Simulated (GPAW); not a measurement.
A run of GPAW 26.7.0 is set up as follows.

File run.py:

```python
from ase.filters import FrechetCellFilter
from ase.io import read, write
from ase.optimize import LBFGS
from gpaw import GPAW, PW

atoms = read('Ti.xyz')

calc = GPAW(mode=PW(600),
            xc='PBE',
            kpts={'size': (10, 10, 6), 'gamma': True},
            occupations={'name': 'fermi-dirac', 'width': 0.05},
            nbands=24,
            convergence={'density': 1e-05, 'forces': 0.0001},
            maxiter=150,
            txt='gpaw.txt')
atoms.calc = calc
opt = LBFGS(FrechetCellFilter(atoms), trajectory='relax.traj', logfile='-')
done = opt.run(fmax=0.02, steps=60)
calc.write('gs.gpw')
write('result.traj', atoms)
print('Converged:', done)
print('Cell:', atoms.cell.cellpar().round(4))
print('Volume:', round(atoms.get_volume(), 4))
print(atoms.get_scaled_positions().round(5))
```

Contents of Ti.xyz:

```xyz
2
Lattice="2.9500000000 0.0000000000 0.0000000000 -1.4750000000 2.5547749412 0.0000000000 0.0000000000 0.0000000000 4.6800000000" Properties=species:S:1:pos:R:3 pbc="T T T"
Ti     1.4750000001      0.8515916470      3.5100000000
Ti    -0.0000000001      1.7031832942      1.1700000000
```

Potentials or basis: GPAW PAW data sets (gpaw-data 1.2.1), pw.

Command:

```sh
$ OMP_NUM_THREADS=1 python run.py
```

(1) Predict the space group after relaxing (to 0.05 Å).

(2) Estimate the band gap on the k mesh.

(3) Estimate the relaxed cell.

Results:

(1) P6_3/mmc (No. 194).

(2) none (metal or under the smearing width).

(3) a = 2.933 Å, b = 2.933 Å, c = 4.646 Å, α = 90.00°, β = 90.00°, γ = 120.00°.

Caveat: the real-space grid changes only in steps as the cell moves.

Cost: the PBE cell relaxation behind this (2 atoms in its input) took 71 s (wall time) on one thread of Intel Xeon Platinum 8488C (Sapphire Rapids). The host was shared, so the time is rough.
